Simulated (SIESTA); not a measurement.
Crystal: TiPd.

```
CELL_PARAMETERS angstrom
3.18000 0.00000 0.00000
0.00000 3.18000 0.00000
0.00000 0.00000 3.18000
ATOMIC_POSITIONS crystal
Pd 0.00000 0.00000 0.00000
Ti 0.50000 0.50000 0.50000
```

```yaml
Program: SIESTA 5.4.2
Task: single point
Functional: PBEsol
Potentials_or_basis: PseudoDojo 0.4 standard (PBEsol files)
Basis: DZP (energy shift 0.003 Ry; two zetas on semicore shells)
Grid_cutoff: 800 Ry
Energy_shift: 0.003 Ry
k_mesh: 8 × 8 × 8
Occupations: fermi-dirac, width 0.05 eV
Spin: no spin polarisation
```

On this cell: pressure -6.8 GPa; largest force zero by symmetry; band gap on the k mesh none (metal or under the smearing width).

The same run follows on a disturbed copy (atoms moved at random, drawn with an rms of 0.05 Å):

```
CELL_PARAMETERS angstrom
3.18000 0.00000 0.00000
0.00000 3.18000 0.00000
0.00000 0.00000 3.18000
ATOMIC_POSITIONS crystal
Pd 0.98753 0.00347 0.00229
Ti 0.51128 0.49984 0.50092
```

Task: What changes?

Result: The energy (extrapolated to zero smearing) moves by +4.8 meV/atom; pressure -6.4 GPa; largest force 0.246 eV/Å; band gap on the k mesh none (metal or under the smearing width).

Forces on the atoms (eV/Å):
```
Pd   0.243 -0.036 -0.013
Ti  -0.243  0.036  0.014
```

Stress tensor (GPa, compression positive):
```
-6.59 -0.02 -0.01
-0.02 -6.37  0.00
-0.01  0.00 -6.37
```

Caveats: the basis of atomic orbitals isn't converged, which shifts pressures, moduli and gaps.

Of two timed runs behind this (PBEsol single point; inputs of 2 atoms), the shorter needed 1.7 min of wall time and the longer 1.8 min, on one thread of Arm Neoverse V1. Launch command: `siesta < TiPd.fdf > TiPd.out 2>&1`. The hosts were shared with other jobs.
